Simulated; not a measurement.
A run of the program:

The input input.yaml:

```yaml
crystal:
  lattice:
    - [3.652953, -0.008455, 0.007141]
    - [-1.833798, 3.143531, -0.031415]
    - [0.011516, -0.051845, 5.868748]
  atoms:
    - { symbol: Sn, spin: 0.5, position_ang: [0.0, 0.0, 0.0] }
    - { symbol: S, position_ang: [1.832673, 1.00332325, 4.39585] }
    - { symbol: S, position_ang: [-0.002002, 2.07990775, 1.448624] }
hamiltonian:
  xc: pbe
  pseudopotentials: { kind: nc, accuracy: standard }
  dispersion: d3bjatm
magnetization:
  spin_polarized: true
kpoints:
  mp_grid: { grid: [7, 7, 4] }
scf:
  occupations: { method: gaussian, width: 0.02 }
  n_extra_bands: 7
output:
  forces: true
  stress: true
  eigenvalues: true
  dos: { projected: true, de: 0.05, nscf_kmesh: { grid: [11, 11, 6] } }
```

Potentials or basis: PseudoDojo standard (PBE files).

Launch:

```sh
$ dft run input.yaml --threads 2 --pin off --max-ram 5120MiB --backend cpu --events-out ev --progress --plain --runs-dir out
```

Hardware: 2 threads of AMD EPYC 9R45 96-Core Processor (Zen 5), on a shared host.

**Question.** How long does it take, and how much memory?

**Answer.** Run time: 28 s on 2 threads of AMD EPYC 9R45 96-Core Processor (Zen 5), with other jobs on the host, peak memory 1.6 GiB. Counts: scf iterations 12, plane waves 4689, k points 99, bands 20.
